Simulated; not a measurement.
BN: the effect of functional

The system is BN.

```
N B
1.0
     0.00000    3.49532    2.16609
     1.25163    0.00000    2.16609
     1.25163    3.49532    0.00000
N B
1 1
Direct
  0.66665 0.66665 0.33335
  0.00005 0.00005 0.99995
```

Measurements of this composition are mostly on another form, of space group No. 194.

Alike in all runs:

- Program: an electronic-structure code
- Task: band structure
- Potentials or basis: all-electron LAPW, scalar-relativistic
- Basis error allowed: 0.001 eV/atom
- k mesh: 13 × 13 × 13
- Occupations: fermi-dirac, width 0.05 eV
- Spin: no spin polarisation

**Question.** One run gave: gap on the mesh 4.38 eV; pressure -0.5 GPa. Which functional did it use?
A. r2SCAN
B. LDA
C. PBEsol

**Answer.** A.

```tsv
functional	cutoff	gap on the mesh (eV)	pressure (GPa)
LDA	527 eV (chosen from the basis error)	3.70	-4.1
PBEsol	525 eV (chosen from the basis error)	3.80	0.5
r2SCAN	525 eV (chosen from the basis error)	4.38	-0.5
```

Caveats: the mesh misses the band edges, which the band path finds closer together.

Wall time of the runs with 2 atoms in the input: LDA band structure, 76 s; PBEsol band structure, 77 s; r2SCAN band structure, 82 s. They ran on one thread of Arm Neoverse V1. Each time covers all that its run computed. The hosts were shared, and the program was a development build.
